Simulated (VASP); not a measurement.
# YAs (Fm-3m) in VASP: further runs

Runs on YAs. Level: r2SCAN. Tasks: single point.

All numbers are computed with VASP 6.6.1; they aren't measurements. Logs are shortened: lines on timing, memory, paths and dates and some standing lists are left out, and cuts for length are marked.

## 1. The cell of the first run

The structure is cubic, space group Fm-3m (No. 225). The conventional cell has a = 5.825 Å, b = 5.825 Å, c = 5.825 Å, α = 90.00°, β = 90.00°, γ = 90.00°. Within 3.8 Å of Y (site symmetry m-3m) lie 6 As at 2.91 Å. Within 3.8 Å of As (site symmetry m-3m) lie 6 Y at 2.91 Å.

## 2. Single point, r2SCAN

File POSCAR:

```
YAs
1.0
    0.0000000000      2.9124889992      2.9124889992
    2.9124889992      0.0000000000      2.9124889992
    2.9124889992      2.9124889992      0.0000000000
Y As
1 1
Direct
    0.0000000000      0.0000000000      0.0000000000
    0.5000000000      0.5000000000      0.5000000000
```

File INCAR.step1:

```
SYSTEM = YAs
PREC     = Accurate       ! precision mode
ENCUT    = 520            ! plane-wave cutoff, eV
ISMEAR   = 0              ! smearing method
SIGMA    = 0.15           ! smearing width, eV
LREAL    = .False.        ! projectors in reciprocal space
LASPH    = .True.         ! aspherical terms in the spheres
NELM     = 100            ! most SCF steps
NBANDS   = 15             ! bands
GGA      = PE             ! functional
ALGO     = Normal         ! electronic algorithm
EDIFF    = 1E-4           ! SCF threshold, eV
LWAVE    = .True.         ! write WAVECAR
LCHARG   = .False.        ! write CHGCAR
```

File INCAR.step2:

```
SYSTEM = YAs
PREC     = Accurate       ! precision mode
ENCUT    = 520            ! plane-wave cutoff, eV
EDIFF    = 1E-6           ! SCF threshold, eV
ISMEAR   = 0              ! smearing method
SIGMA    = 0.15           ! smearing width, eV
LREAL    = .False.        ! projectors in reciprocal space
LASPH    = .True.         ! aspherical terms in the spheres
NELM     = 100            ! most SCF steps
ALGO     = Normal         ! electronic algorithm
ISIF     = 2              ! what is computed and relaxed
LWAVE    = .False.        ! write WAVECAR
LCHARG   = .False.        ! write CHGCAR
METAGGA  = R2SCAN         ! meta-GGA
LMIXTAU  = .True.       
NBANDS   = 15             ! bands
ISTART   = 1
```

File KPOINTS:

```
regular mesh
0
Gamma
  18 18 18
  0 0 0
```

Potentials or basis: VASP PAW PBE potentials, release 64 (Y_sv, As).

Command:

```
$ cat potpaw_PBE.64/Y_sv/POTCAR potpaw_PBE.64/As/POTCAR > POTCAR
$ cp INCAR.step1 INCAR
$ mpirun -np 1 vasp_std > vasp.out
$ cp INCAR.step2 INCAR
$ mpirun -np 1 vasp_std > vasp.out
```

OUTCAR:

```text
SYSTEM = YAs
   PREC = Accurate
   ENCUT = 520
   EDIFF = 1E-6
   ISMEAR = 0
   LREAL = .False.
   LASPH = .True.
   NELM = 100
   ISIF = 2
   METAGGA = R2SCAN
   ISTART = 1

 ion  position               nearest neighbor table
   1  0.000  0.000  0.000-   2 2.91   2 2.91   2 2.91   2 2.91   2 2.91   2 2.91
   2  0.500  0.500  0.500-   1 2.91   1 2.91   1 2.91   1 2.91   1 2.91   1 2.91

  LATTYP: Found a face centered cubic cell.
 ALAT       =     5.8249779984

  Lattice vectors:

 A1 = (   0.0000000000,   2.9124889992,   2.9124889992)
 A2 = (   2.9124889992,   0.0000000000,   2.9124889992)
 A3 = (   2.9124889992,   2.9124889992,   0.0000000000)

Analysis of symmetry for initial positions (statically):
=====================================================================
 Subroutine PRICEL returns:
 Original cell was already a primitive cell.

 Routine SETGRP: Setting up the symmetry group for a
 face centered cubic supercell.

 Subroutine GETGRP returns: Found 48 space group operations
 (whereof 48 operations were pure point group operations)
 out of a pool of 48 trial point group operations.

The static configuration has the point symmetry O_h .

Analysis of symmetry for dynamics (positions and initial velocities):
=====================================================================
 Subroutine PRICEL returns:
 Original cell was already a primitive cell.

 Routine SETGRP: Setting up the symmetry group for a
 face centered cubic supercell.

 Subroutine GETGRP returns: Found 48 space group operations
 (whereof 48 operations were pure point group operations)
 out of a pool of 48 trial point group operations.

The dynamic configuration has the point symmetry O_h .

 Subroutine INISYM returns: Found 48 space group operations
 (whereof 48 operations are pure point group operations),
 and found     1 'primitive' translations

----------------------------------------------------------------------------------------

                                     Primitive cell

  volume of cell :      49.4109

  direct lattice vectors                    reciprocal lattice vectors
     0.000000000  2.912488999  2.912488999    -0.171674468  0.171674468  0.171674468
     2.912488999  0.000000000  2.912488999     0.171674468 -0.171674468  0.171674468
     2.912488999  2.912488999  0.000000000     0.171674468  0.171674468 -0.171674468

  length of vectors
     4.118881443  4.118881443  4.118881443     0.297348901  0.297348901  0.297348901

  position of ions in fractional coordinates (direct lattice)
     0.000000000  0.000000000  0.000000000
     0.500000000  0.500000000  0.500000000

  ion indices of the primitive-cell ions
   primitive index   ion index
                 1           1
                 2           2

----------------------------------------------------------------------------------------

 KPOINTS: regular mesh

Automatic generation of k-mesh.
 Grid dimensions read from file:
 generate k-points for:   18   18   18

 Generating k-lattice:

  Cartesian coordinates                     Fractional coordinates (reciprocal lattice)
    -0.009537470  0.009537470  0.009537470     0.055555556  0.000000000  0.000000000
     0.009537470 -0.009537470  0.009537470     0.000000000  0.055555556  0.000000000
     0.009537470  0.009537470 -0.009537470     0.000000000  0.000000000  0.055555556

  Length of vectors
     0.016519383  0.016519383  0.016519383

  Shift w.r.t. Gamma in fractional coordinates (k-lattice)
     0.000000000  0.000000000  0.000000000

 Subroutine IBZKPT returns following result:
 ===========================================

 Found    195 irreducible k-points:

 Following reciprocal coordinates:
            Coordinates               Weight
  0.000000  0.000000  0.000000      1.000000
  0.055556  0.000000  0.000000      8.000000
  0.111111  0.000000  0.000000      8.000000
  0.166667  0.000000  0.000000      8.000000
  0.222222  0.000000  0.000000      8.000000
  0.277778  0.000000  0.000000      8.000000
[... 16 lines left out ...]
 -0.277778  0.055556  0.000000     24.000000
 -0.222222  0.055556  0.000000     24.000000
 [... further k-points ...]
   k-points           NKPTS =    195   k-points in BZ     NKDIM =    195   number of bands    NBANDS=     15
   number of dos      NEDOS =    301   number of ions     NIONS =      2
   total plane-waves  NPLWV =  32768
   dimension x,y,z NGX =    32 NGY =   32 NGZ =   32
   dimension x,y,z NGXF=    64 NGYF=   64 NGZF=   64
   ions per type =               1   1
   NGX,Y,Z   is equivalent  to a cutoff of  12.92, 12.92, 12.92 a.u.
   NGXF,Y,Z  is equivalent  to a cutoff of  25.83, 25.83, 25.83 a.u.
 SYSTEM =  YAs
   PREC   = accura    normal or accurate (medium, high low for compatibility)
   ISTART =      1    job   : 0-new  1-cont  2-samecut
   ICHARG =      0    charge: 1-file 2-atom 10-const
   ISPIN  =      1    spin polarized calculation?
   LNONCOLLINEAR =      F non collinear calculations
   LSORBIT =      F    spin-orbit coupling
   LASPH  =      T    aspherical Exc in radial PAW
   ENCUT  =  520.0 eV  38.22 Ry    6.18 a.u.   7.66  7.66  7.66*2*pi/ulx,y,z
   NELM   =    100;   NELMIN=  2; NELMDL=  0     # of ELM steps
   EDIFF  = 0.1E-05   stopping-criterion for ELM
   LREAL  =      F    real-space projection
   EDIFFG = 0.1E-04   stopping-criterion for IOM
   NSW    =      0    number of steps for IOM
   IBRION =     -1    ionic relax: 0-MD 1-quasi-New 2-CG
   NFREE  =      0    steps in history (QN), initial steepest desc. (CG)
   ISIF   =      2    stress and relaxation
   ISYM   =      2    0-nonsym 1-usesym 2-fastsym
   POTIM  = 0.5000    time-step for ionic-motion
   TEBEG  =    0.0;   TEEND  =   0.0 temperature during run
   PSTRESS=    0.0 pullay stress
   NELECT =      16.0000    total number of electrons
   NUPDOWN=      -1.0000    fix difference up-down
   EMIN   =  10.00;   EMAX   =-10.00  energy-range for DOS
   EFERMI =   0.00;   METHOD = LEGACY
   ISMEAR =     0;   SIGMA  =   0.15  broadening in eV -4-tet -1-fermi 0-gaus
   EFERMI_NEDOS =   21; number of points for ismear=-14 and -15
   IALGO  =     38    algorithm
   IMIX   =      4    mixing-type and parameters
     AMIX     =   0.40;   BMIX     =  1.00
     AMIX_MAG =   1.60;   BMIX_MAG =  1.00
  volume/ion in A,a.u.               =      24.71       166.72
  Fermi-wavevector in a.u.,A,eV,Ry     =   1.124192  2.124415 17.195150  1.263808
  Thomas-Fermi vector in A             =   2.260863
   LORBIT       =      0    0 simple, 1 ext, 2 COOP (PROOUT), +10 PAW based schemes
   METAGGA = R2SCAN    functional components
   LHFCALC =     F    Hartree Fock is set to
   AEXX    =    0.0000 exact exchange contribution
   IVDW    =     0    specifies the selected vdW correction
   LEPSILON=     F    determine dielectric tensor
   LRPA    =     F    only Hartree local field effects (RPA)
 non-spin polarized calculation
 Gauss-broadening in eV      SIGMA  =   0.15
  energy-cutoff  :      520.00
  volume of cell :       49.41
 maximum number of plane-waves:      1363
   NGX = 15   NGY = 15   NGZ = 15

 number of electron      16.0000000 magnetization

 Free energy of the ion-electron system (eV)
  ---------------------------------------------------
  ext. energy  EPLUGINS =         0.00000000
  ---------------------------------------------------
  free energy    TOTEN  =       -38.65590735 eV

  energy without entropy =      -38.65420284  energy(sigma->0) =      -38.65505510

 E-fermi :   4.0142     XC(G=0): -10.4265

 val. band max:        4.0035280177   @ k =   0.5000   0.4444   0.0000
 cond. band min:       4.0714004832   @ k =   0.4444   0.3889   0.0000
 fundamental gap:      0.0678724656
 Fermi energy:         4.0141898992

 k-point     1 :       0.0000    0.0000    0.0000
  band No.  band energies     occupation
      1     -40.0492      2.00000
      2     -19.3201      2.00000
      3     -19.3201      2.00000
      4     -19.3201      2.00000
      5      -7.4548      2.00000
      6       4.3157      0.00448
      7       4.3157      0.00448
      8       4.3157      0.00448
      9       5.6106      0.00000
     10       5.6106      0.00000
     11       5.6106      0.00000
     12       6.2855      0.00000
     13       6.2855      0.00000
     14       8.2417      0.00000
     15      12.2854      0.00000

 k-point     2 :       0.0556    0.0000    0.0000
  band No.  band energies     occupation
      1     -40.0488      2.00000
      2     -19.3265      2.00000
      3     -19.3205      2.00000
      4     -19.3205      2.00000
      5      -7.4199      2.00000
      6       3.9753      1.28628
      7       4.1082      0.37527
      8       4.1082      0.37526
      9       5.6882      0.00000
     10       5.6882      0.00000
     11       5.7562      0.00000
     12       6.5209      0.00000
     13       6.5209      0.00000
     14       8.4633      0.00000
     15      12.4034      0.00000

 k-point     3 :       0.1111    0.0000    0.0000
  band No.  band energies     occupation
      1     -40.0477      2.00000
      2     -19.3449      2.00000
      3     -19.3218      2.00000
      4     -19.3217      2.00000
      5      -7.3175      2.00000
      6       3.2788      2.00000
      7       3.6839      1.99815
      8       3.6839      1.99815
      9       5.8512      0.00000
     10       5.8512      0.00000
     11       5.9544      0.00000
     12       7.0962      0.00000
     13       7.0963      0.00000
     14       9.0413      0.00000
     15      12.7227      0.00000
[... 343 lines left out ...]
 k-point    23 :      -0.2778    0.0556    0.0000
  band No.  band energies     occupation
      1     -40.0409      2.00000
      2     -19.4535      2.00000
      3     -19.3365      2.00000
      4     -19.3265      2.00000
      5      -6.6056      2.00000
      6       0.8028      2.00000
      7       2.2868      2.00000
      8       2.4257      2.00000
      9       6.5236      0.00000
     10       6.7108      0.00000
     11       7.2017      0.00000
     12       9.1633      0.00000
     13      10.2336      0.00000
     14      10.6058      0.00000
     15      13.6695      0.00000

 k-point    24 :      -0.2222    0.0556    0.0000
  band No.  band energies     occupation
      1     -40.0430      2.00000
      2     -19.4191      2.00000
      3     -19.3340      2.00000
      4     -19.3239      2.00000
      5      -6.8463      2.00000
      6       1.4429      2.00000
      7       2.5868      2.00000
      8       2.7688      2.00000
      9       6.3120      0.00000
     10       6.3479      0.00000
     11       6.8172      0.00000
     12       8.3868      0.00000
     13       9.3751      0.00000
     14      10.7033      0.00000
     15      13.3676      0.00000

 [... further k-points ...]

------------------------ aborting loop because EDIFF is reached ----------------------------------------

  FORCE on cell =-STRESS in cart. coord.  units (eV):
  Direction    XX          YY          ZZ          XY          YZ          ZX
  --------------------------------------------------------------------------------------
  -------------------------------------------------------------------------------------
  Total        0.0006966      0.0006966      0.0006966      0.0000000     -0.0000000     -0.0000000
  in kB        0.0225875      0.0225875      0.0225875      0.0000000     -0.0000000     -0.0000000
  external PRESSURE =       0.0225875 kB  Pullay stress =       0.0000000 kB

 VOLUME and BASIS-vectors are now :
 -----------------------------------------------------------------------------
  energy-cutoff  :      520.00
  volume of cell :       49.41
      direct lattice vectors                 reciprocal lattice vectors
     0.000000000  2.912488999  2.912488999    -0.171674468  0.171674468  0.171674468
     2.912488999  0.000000000  2.912488999     0.171674468 -0.171674468  0.171674468
     2.912488999  2.912488999  0.000000000     0.171674468  0.171674468 -0.171674468

 POSITION                                       TOTAL-FORCE (eV/Angst)
 -----------------------------------------------------------------------------------
      0.00000      0.00000      0.00000         0.000000      0.000000      0.000000
      2.91249      2.91249      2.91249        -0.000000     -0.000000     -0.000000
 -----------------------------------------------------------------------------------
    total drift:                                0.000000     -0.000000     -0.000000

  FREE ENERGIE OF THE ION-ELECTRON SYSTEM (eV)
  ---------------------------------------------------
  free  energy   TOTEN  =       -38.6559073492 eV

  energy  without entropy=      -38.6542028435  energy(sigma->0) =      -38.65505510
```

It took 3.2 min on 1 thread of Intel Xeon 6975P-C (Granite Rapids), shared host; peak memory 0.33 GiB.

Results:

| Quantity | Value |
| --- | --- |
| Free energy | -38.6559 eV |
| Pressure | 0.0 GPa |
| Band gap on the k mesh | zero (bands 8 and 9 overlap by 0.55 eV) |

Caveat: the PAW data sets were made with another functional, which shifts forces and pressure a little.

## 3. Single point, r2SCAN

POSCAR is that of step 2.

File INCAR.step1:

```
SYSTEM = YAs
PREC = Accurate
ENCUT = 520
ISMEAR = 0
SIGMA = 0.1
LREAL = .False.
LASPH = .True.
NELM = 100
NBANDS = 15
GGA = PE
ALGO = Normal
EDIFF = 1E-4
LWAVE = .True.
LCHARG = .False.
```

File INCAR.step2:

```
SYSTEM = YAs
PREC = Accurate
ENCUT = 520
EDIFF = 1E-6
ISMEAR = 0
SIGMA = 0.1
LREAL = .False.
LASPH = .True.
NELM = 100
ALGO = Normal
ISIF = 2
LWAVE = .False.
LCHARG = .False.
METAGGA = R2SCAN
LMIXTAU = .True.
NBANDS = 15
ISTART = 1
```

File KPOINTS:

```
Automatic mesh
0
Gamma
  12 12 12
  0 0 0
```

Potentials or basis: VASP PAW PBE potentials, release 64 (Y_sv, As).

Command:

```
$ cat potpaw_PBE.64/Y_sv/POTCAR potpaw_PBE.64/As/POTCAR > POTCAR
$ cp INCAR.step1 INCAR
$ mpirun -np 1 vasp_std > vasp.out
$ cp INCAR.step2 INCAR
$ mpirun -np 1 vasp_std > vasp.out
```

Wall time 74 s (1 thread of Intel Xeon 6975P-C (Granite Rapids), shared host); peak memory 0.24 GiB.

The run converged. Its results:

* Free energy: -38.6557 eV
* Pressure: 0.0 GPa
* Band gap on the k mesh: zero (bands 8 and 9 overlap by 0.56 eV)

Levels at points of the mesh, in eV from the Fermi level:
```
           k point  band 5  band 6  band 7  band 8  band 9  band 10  band 11  band 12
(0.00, 0.00, 0.00)  -11.46    0.31    0.31    0.31    1.61     1.61     1.61     2.28
(0.50, 0.00, 0.00)  -10.02   -4.48   -2.18   -2.18    3.98     3.98     4.05     4.36
(0.50, 0.50, 0.00)  -10.48   -3.02   -0.94   -0.94   -0.24     3.31     4.60     4.75
```

Caveat: the PAW data sets were made with another functional, which shifts forces and pressure a little.

The gap in the log of VASP goes by the Fermi energy; the results here count the filled bands.